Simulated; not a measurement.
A 6-atom cell of Cu2O (Pn-3m) from a materials database, relaxed with r2SCAN: the symmetry is Pn-3m (No. 224, cubic); a = 4.246 Å in the conventional setting, 12.76 Å³ an atom. Cu has 2 O at 1.84 Å; O has 4 Cu at 1.84 Å. The cell was then strained (x, y and z are the cube axes), with the atoms relaxed again; stress is positive in compression. (Simulation; spin polarisation is off.)

- Isotropic -1.0 % on every length: the pressure changes by +4.11 GPa, and the HSE06 gap (Γ) goes from 2.033 to 2.121 eV.
- Epitaxial strain of -1.0 % in the (001) plane: the free normal strain is +1.73 % and the in-plane stress changes by +0.50 GPa.
- In that film r2SCAN's threefold valence top at Γ splits as 2+1 from the top, by 0.074 eV.

(1) What bulk modulus does the isotropic step give?

(2) Give the volume deformation potential of that gap and its pressure coefficient.

(3) What do the film's normal strain and stress say about the elastic constants?

(4) How much elastic energy does the film store, with 12.76 Å³ an atom?

(5) Extract the shear deformation potential b.

Answers

(1) Δ ln V = 3 ln(0.9900) = -0.0302, so B ≈ −ΔP/Δ ln V = 136 GPa.

(2) a_V = ΔE_g/Δ ln V = (+0.088)/(-0.0302) = -2.92 eV; dE_g/dP = −a_V/B = +21 meV/GPa, with HSE06's gap and r2SCAN's modulus.

(3) ε⊥/ε∥ = (+0.0173)/(-0.0100) = -1.73, which linear elasticity sets to −2C₁₂/C₁₁. The biaxial modulus is M = −Δσ/ε∥ = 50 GPa.

(4) u = M ε∥² = −Δσ ε∥ = -0.50 × (-0.0100) = 0.0050 GPa, and 1 GPa Å³ is 6.2415 meV: 0.40 meV an atom. The total energies of the two runs differ by 0.39 meV an atom.

(5) Without spin-orbit coupling the splitting is 3|b| |ε_zz − ε_xx| = 3|b| × 0.0273, so |b| = 0.074/0.0819 = 0.90 eV.

The meshes of the hybrids are coarse, so their gaps aren't converged to the digits shown.

Wall time of the runs with 6 atoms in the input: r2SCAN single point (3 runs), 4.4 to 7.9 s each on 2 threads; HSE06 single point (2 runs), 21 to 24 s each on one NVIDIA H100 GPU, with 2 threads. They ran on 2 threads of AMD EPYC 7R13 (Zen 3), plus one NVIDIA H100 GPU for 2 of the runs. This isn't a like-for-like benchmark. The hosts were shared, so the times are rough. The program was a development build.
